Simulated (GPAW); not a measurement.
BaGa2H2 in GPAW: convergence with plane-wave cutoff (eV)

Input of the first run (plane-wave cutoff (eV) 200); the others differ in this setting and in those tied to it:

run.py

```python
from ase.dft.bandgap import bandgap
from ase.io import read, write
from ase.units import GPa
from gpaw import GPAW, PW

atoms = read('BaGa2H2.xyz')

calc = GPAW(mode=PW(200),
            xc='MGGA_X_R2SCAN+MGGA_C_R2SCAN',
            kpts={'size': (5, 5, 4), 'gamma': True},
            occupations={'name': 'fermi-dirac', 'width': 0.05},
            nbands=21,
            convergence={'density': 1e-05, 'energy': 1e-05},
            maxiter=100,
            txt='gpaw.txt')
atoms.calc = calc
energy = atoms.get_potential_energy()
forces = atoms.get_forces()
stress = atoms.get_stress()
calc.write('gs.gpw')
write('result.traj', atoms)
print(f'Energy: {energy:.6f} eV')
print('Forces (eV/A):')
print(forces.round(4))
print('Stress (GPa):', (stress / GPa).round(3))
print('Fermi level:', round(calc.get_fermi_level(), 4), 'eV')
print(f'Gap: {bandgap(calc)[0]:.4f} eV, direct: {bandgap(calc, direct=True)[0]:.4f} eV')
```

BaGa2H2.xyz

```xyz
5
Lattice="4.5286000000 0.0000000000 0.0000000000 -2.2643000000 3.9218826436 0.0000000000 0.0000000000 0.0000000000 4.8991000000" Properties=species:S:1:pos:R:3 pbc="T T T"
Ba     0.0000000000      0.0000000000      0.0000000000
Ga     2.2643000002      1.3072942144      2.6063212000
Ga    -0.0000000002      2.6145884292      2.2927788000
H      2.2643000002      1.3072942144      4.2955308800
H     -0.0000000002      2.6145884292      0.6035691200
```

Potentials or basis: GPAW PAW data sets (gpaw-data 1.2.1), pw.

Launch:

```sh
$ OMP_NUM_THREADS=1 python run.py
```

Hardware: 1 thread of Intel(R) Xeon(R) Platinum 8559C (Emerald Rapids) (shared host).

| plane-wave cutoff (eV) | energy less the tightest run, at zero smearing (meV/atom) | pressure (GPa) | largest force (eV/Å) | SCF cycles | CPU time (s) | peak memory (GiB) |
| --- | --- | --- | --- | --- | --- | --- |
| 200 | 96.01 | 0.02 | 0.171 | 11 | 8.9 | 0.28 |
| 250 | 55.56 | -0.14 | 0.135 | 11 | 16 | 0.29 |
| 300 | 30.82 | 0.11 | 0.119 | 11 | 13 | 0.29 |
| 350 | 18.34 | 0.29 | 0.112 | 11 | 16 | 0.3 |
| 400 | 11.22 | 0.37 | 0.107 | 11 | 24 | 0.3 |
| 500 | 4.07 | 0.52 | 0.100 | 11 | 32 | 0.32 |
| 600 | 1.49 | 0.59 | 0.097 | 11 | 44 | 0.34 |
| 800 | 0.21 | 0.62 | 0.096 | 11 | 50 | 0.37 |
| 1000 | 0.00 | 0.63 | 0.096 | 11 | 86 | 0.42 |

Against the tightest run, the energy stays within 1 meV/atom from 800 on; the pressure stays within 0.1 GPa from 600 on; the largest force stays within 0.005 eV/Å from 500 on. The tightest run that finished is the yardstick and may itself not be fully converged.

Caveat, for the tightest run too: the PAW data sets were made with another functional, which shifts forces and pressure a little. Spin-orbit coupling is left out, which matters for the levels of Ba.
